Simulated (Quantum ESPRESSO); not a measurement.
Runs of Quantum ESPRESSO 7.5 on BaC2. The structure is tetragonal, space group I4/mmm (No. 139). Conventional cell: a = 4.407 Å, b = 4.407 Å, c = 7.269 Å, α = 90.00°, β = 90.00°, γ = 90.00°. Around Ba (site symmetry 4/mmm) lie 10 C at 3.00 to 3.18 Å. C (site symmetry 4mm) has 1 C at 1.26 Å as nearest neighbours. The cell comes from a database or a generator and needn't be the stable form of this composition.

```tsv
task	level	potentials or basis	form of the LDA correlation	gap on the mesh (eV)	pressure (GPa)	V0 of scaled cells (Å³/atom)	B0 (GPa)	largest force (eV/Å)
equation of state	PBEsol	GBRV 1.5 PBEsol	-	-	-	22.88	(a)	-
single point	PBEsol	GBRV 1.5 PBEsol	-	1.57	-1.9	-	-	0.17
band structure	PBEsol	GBRV 1.5 PBEsol	-	1.57	-1.9	-	-	0.17
equation of state	LDA	GBRV 1.5 LDA	PZ81	-	-	22.22	75	-
```

Alike in all rows: no spin polarisation; cell as given; k mesh 9 × 9 × 9; cutoff (eV) 612; smearing fermi-dirac 0.05 eV.

Q: Estimate the missing entries.

A: (a) 70.

Caveats: the cell was scaled at fixed shape and fractional positions, which overstates the stiffness of a crystal with free parameters, most of all of layers and chains (some runs); spin-orbit coupling is left out, which moves the levels of the heavy elements (some runs); an odd mesh through Γ misses points on the zone boundary, where band edges often lie (some runs); some levels on the path didn't converge (some runs).

A k mesh can miss the band edges, and the runs leave out spin-orbit coupling on Ba.

Wall-clock times with 3 atoms in the input: PBEsol single point, 44 s; PBEsol band structure, 66 s; LDA equation of state, 4.3 min; PBEsol equation of state, 4.4 min. They ran on 2 MPI ranks of Intel Xeon Platinum 8259CL (Skylake/Cascade Lake). Launch command of the longest: `OMP_NUM_THREADS=1 mpirun -n 2 pw.x -nk 2 -in pw.in > pw.out`. Each time covers all that its run computed. The hosts were shared with other jobs, which can slow a run.
